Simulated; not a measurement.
Crystal: TaSeS.

```
Ta Se S
1.0
     3.43333    0.00000    0.00000
    -1.71666    2.97335    0.00000
     0.00000    0.00000    6.39995
Ta Se S
1 1 1
Direct
  0.00000 0.00000 0.01060
  0.66667 0.33333 0.74391
  0.33333 0.66667 0.24549
```

The cell comes from a database or a generator and needn't be the stable form of this composition.

Base run:

| Item | Value |
| --- | --- |
| Program | unnamed code |
| Functional | PBEsol |
| Potentials or basis | built-in PAW |
| Cutoff | 420 eV |
| Density cutoff | 1680 eV |
| k mesh | 9 × 9 × 4 |
| Occupations | fermi-dirac, width 0.05 eV |
| Spin | no spin polarisation |
| Hubbard terms | Ta d U = 1 eV |

Its results: band gap on the k mesh none (metal or under the smearing width); pressure -4.0 GPa; largest force 0.409 eV/Å.

Q: After a change of settings the same cell gave: band gap on the k mesh none (metal or under the smearing width); pressure -3.1 GPa; largest force 0.377 eV/Å. Which change was it?
A. hubbard terms from Ta d U = 1 eV to Ta d U = 3 eV
B. hubbard terms from Ta d U = 1 eV to Ta d U = 5 eV
C. k mesh from 9 × 9 × 4 to 8 × 8 × 4; hubbard terms from Ta d U = 1 eV to none; hubbard projectors from ortho-atomic (the default) to none
D. hubbard terms from Ta d U = 1 eV to none; hubbard projectors from ortho-atomic (the default) to none

A: A.

Caveats: this functional lacks dispersion, which binds the layers, so the pressure and a relaxed spacing across them are unreliable; U without spin polarisation on a metal has little footing; the PAW data sets come from PBE, with cores solved anew for the run's functional, which leaves a small shift of forces and pressure.

Not every run made on this cell is shown here.

Timing: 12 timed runs behind this (inputs of 3 atoms) needed 14 to 54 s of wall time each (median 24 s), on 2 threads of Intel Xeon at 2.5 GHz (Skylake/Cascade Lake). Among them: PBEsol band structure, 22 s; PBEsol+U band structure (7 runs), 23 to 29 s each; PBEsol band structure with spin-orbit coupling, 54 s. Each time covers all that its run computed. The hosts were shared with other jobs. The program was a development build.
